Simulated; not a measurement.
Property card for CuBiSeO

These are results of an electronic-structure code, DFT r2SCAN, scalar-relativistic, plane waves, PAW, not measurements.

Cutoff 500 eV; k points 10×10×4 on the computed 8-atom cell (Γ-centred); Gaussian smearing, width 0.02 eV; no spin polarisation.

The structure is relaxed at this level of theory with its symmetry kept. Whether it is the stable form of this composition wasn't checked.

```
Cu Bi Se O
1.0
     3.91632    0.00000    0.00000
     0.00000    3.91632    0.00000
     0.00000    0.00000    9.03653
Cu Bi Se O
2 2 2 2
Cartesian
  0.0000 0.0000 4.5183
  1.9582 1.9582 4.5183
  0.0000 1.9582 7.7820
  1.9582 0.0000 1.2545
  1.9582 0.0000 6.0764
  0.0000 1.9582 2.9601
  1.9582 1.9582 0.0000
  0.0000 0.0000 0.0000
```

| Property | Result |
| --- | --- |
| Space group | P4/nmm (No. 129) |
| Volume per atom | 17.32 Å³ |
| Formation energy from the elements' standard states (uncorrected) | -0.724 eV/atom |
| Generalised Kohn–Sham band gap | 0.56 eV, indirect from (0.174, 0.177, 0.000) to Z |
| Löwdin character of the top 1 eV of the valence band | Cu 3d 57 %, Se 4p 32 % |
| Löwdin character of the lowest 1 eV of the conduction band | Bi 6p 59 %, Se 4p 7 %, O 2s 7 %, unprojected 7 % |
| Electron masses at the edge by Cartesian direction of the standard setting (m_e; degenerate bands sorted by energy; no spin-orbit coupling) | x: 0.15; y: 0.15; z: 0.41 |
| Hole masses at the edge by Cartesian direction of the standard setting (m_e; degenerate bands sorted by energy; no spin-orbit coupling) | x: 0.46; y: 0.46; z: 1.2 |
| Bulk modulus | 84 GPa |
| Its pressure derivative | 5.0 |
| Bader charges (e) | Cu (2 in the cell) 0.38, Bi (2 in the cell) 1.77, Se (2 in the cell) -0.91, O (2 in the cell) -1.24 |

Spin-orbit coupling is left out, which matters for the bands of heavy elements.

A ferromagnetic start lost its moments in a first run, so spin was left out; other magnetic orders weren't tried.

Cost: 10 runs of about 44 core-minutes in all, on Intel Xeon 6975P-C (Granite Rapids) (shared hosts).